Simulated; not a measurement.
The system is La3AlN.

```
La Al N
1.0
     5.09752    0.00000    0.00000
     0.00000    5.09752    0.00000
     0.00000    0.00000    5.09752
La Al N
3 1 1
Direct
  0.50000 0.00000 0.50000
  0.00000 0.50000 0.50000
  0.50000 0.50000 0.00000
  0.00000 0.00000 0.00000
  0.50000 0.50000 0.50000
```

The cell comes from a database or a generator and needn't be the stable form of this composition.

Base run:

```yaml
Program: an electronic-structure code
Functional: PBEsol
Potentials_or_basis: built-in PAW
Cutoff: 420 eV
Density_cutoff: 1680 eV
k_mesh: 5 × 5 × 5
Occupations: fermi-dirac, width 0.05 eV
Spin: no spin polarisation
Hubbard_terms: La f U = 8 eV
```

Its results: band gap on the k mesh none (metal or under the smearing width); pressure 0.0 GPa.

Q: The run is repeated on the same cell with these changes: hubbard terms from La f U = 8 eV to La f U = 5 eV. What comes out?

A: Band gap on the k mesh none (metal or under the smearing width); pressure -0.8 GPa.

Caveats: the magnetic or orbital state may not be the lowest; U without spin polarisation on a metal has little footing; the PAW data sets come from PBE, with cores solved anew for the run's functional, which leaves a small shift of forces and pressure; the density of states is complete only up to the lowest level of the last band computed.

Not every run made on this cell is shown here.

Two timed runs behind this (inputs of 5 atoms) needed 3.5 s of wall time each, on 2 threads of Intel Xeon 6975P-C (Granite Rapids). Launch command: `dft run input.yaml --threads 2 --pin off --max-ram 5632MiB --backend cpu --events-out ev --progress --plain --runs-dir out`. The hosts were shared, and the program was a development build.
